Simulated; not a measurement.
A plane-wave DFT run (scalar-relativistic PAW potentials unless the input names others): input and command.

```yaml
crystal:
  lattice:
    - [3.2720590757, -1.721e-07, -5.32816e-05]
    - [-1.6360298867, 6.6327023937, -0.0428204134]
    - [1.6359878033, 0.3899098051, 2.6620424266]
  atoms:
    - { symbol: Mo, position: [0.3311229241, 7.12913e-05, 0.3378199916] }
    - { symbol: S, position: [0.5103764658, 0.7652542176, 0.7445090259] }
    - { symbol: S, position: [0.82530061, 0.2348744909, 0.5842709825] }
basis:
  ecutwfc: 420
  ecutrho_ratio: 0
kpoints:
  mp_grid: { grid: [8, 4, 10] }
hamiltonian:
  xc: pbesol
scf:
  occupations: { method: gaussian, width: 0.02 }
  max_iter: 75
output:
  forces: true
  eigenvalues: true
  stress: true
```

```bash
dft run input.yaml --threads 4 --pin off --max-ram 10240MiB --backend cpu --events-out ev --progress --plain --runs-dir out
```

Question: Will this input run?

Answer: The program refuses it, because of a density cutoff too low for products of the waves, which reach up to 4 times the waves' cutoff (basis.ecutrho_ratio: not typed → 0). Without that key it is accepted.

Abridged log:
```
Error: invalid value for `basis.ecutrho_ratio`: must be in [1, 1024]; got 0
```